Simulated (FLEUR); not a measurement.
**HfS2 under changes of volume**

One of the cells (23.157 Å³/atom); the others are scaled copies at fixed shape and fractional positions:

```xyz
3
Lattice="3.6397 0.0000 0.0000 -1.8198 3.1520 0.0000 0.0000 0.0000 6.0556" Properties=species:S:1:pos:R:3 pbc="T T T"
Hf    0.0000    0.0000    0.0000
S     0.0000    2.1014    1.4294
S     1.8198    1.0507    4.6262
```

The cell is a database's computed one.

- Program: FLEUR MaX-R8.1 (later development tree)
- Functional: LDA exchange alone (X-alpha)
- Potentials or basis: all-electron
- Basis: FLAPW
- Kmax: 5.44 1/bohr
- k mesh: 8 × 8 × 5
- Occupations: fermi-dirac, width 0.05 eV
- Spin: no spin polarisation

| volume (Å³/atom) | energy over the lowest point (meV/atom) | gap on the mesh (eV) |
| --- | --- | --- |
| 21.768 | 34.99 | 0.91 |
| 22.231 | ? | ? |
| 23.157 | 0.00 | 1.00 |
| 24.084 | 5.14 | 1.04 |
| 24.547 | 14.68 | 1.05 |

Q: What does the run at 22.231 Å³/atom give?

A: Energy over the lowest point 16.84 meV/atom; gap on the mesh 0.95 eV.

Worked out: A Birch-Murnaghan fit of order 2 (a polynomial in V^(-2/3)) to the other rows has its minimum at 23.38 Å³/atom with B0 = V·E''(V) = 91 GPa at fixed shape and positions, which overstates the stiffness. It gives 16.85 meV/atom at 22.231 Å³/atom, against the run's 16.84. A parabola through the other rows of the gap, of slope 1.57 eV per unit of ln V there, gives 0.95 eV, against the run's 0.95.

Energies are extrapolated to zero smearing.

Caveats: spin-orbit coupling is left out, which moves the levels of the heavy elements; an odd mesh through Γ misses points on the zone boundary, where band edges often lie.

Timing: 5 timed runs behind this (Xalpha equation of state; inputs of 3 atoms) needed 8 to 11 min of wall time each (median 9.2 min), on one thread of Arm Neoverse V1. Launch command: `inpgen -f crystal.txt -profile fastHighL; fleur_MPI`. The hosts were shared with other jobs, which can slow a run.
